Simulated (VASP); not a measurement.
## NdTe: equation of state with PBE

The system is NdTe.

```
CELL_PARAMETERS angstrom
0.00000 3.13100 3.13100
3.13100 0.00000 3.13100
3.13100 3.13100 0.00000
ATOMIC_POSITIONS crystal
Nd 0.00000 0.00000 0.00000
Te 0.50000 0.50000 0.50000
```

```yaml
Program: VASP 6.6.1
Task: equation of state
Functional: PBE
Potentials_or_basis: VASP PAW PBE potentials, release 64 (Nd, Te)
Cutoff: 520 eV
k_mesh: 7 × 7 × 7
Occupations: fermi-dirac, width 0.05 eV
Spin: collinear spin, ferromagnetic start
Starting_moments: "[3.0, 0.0] μB"
Further_INCAR_settings: ALGO = Normal; EDIFF = 1e-07; NBANDS = 21
```

| Property | Result |
| --- | --- |
| Equilibrium volume | 33.57 Å³/atom (rough: see the caveat) |
| Bulk modulus | 43 GPa (rough) |

Energy against volume, from the lowest point:
```tsv
volume (Å³/atom)	energy (meV/atom)
28.852	111.67
29.466	80.15
30.080	54.48
30.694	34.13
31.308	18.58
31.921	7.33
32.535	0.00
```

All runs of the series together: 13 min on 1 thread of Intel(R) Xeon(R) Platinum 8488C (Sapphire Rapids), on a shared host.

Caveat: the magnetic or orbital state may not be the lowest; the minimum lies near or beyond the end of the volumes run; without U or exact exchange the f levels are misplaced, which can close gaps and shift moments and volumes. The state reached can hang on the start; a lower one may exist.
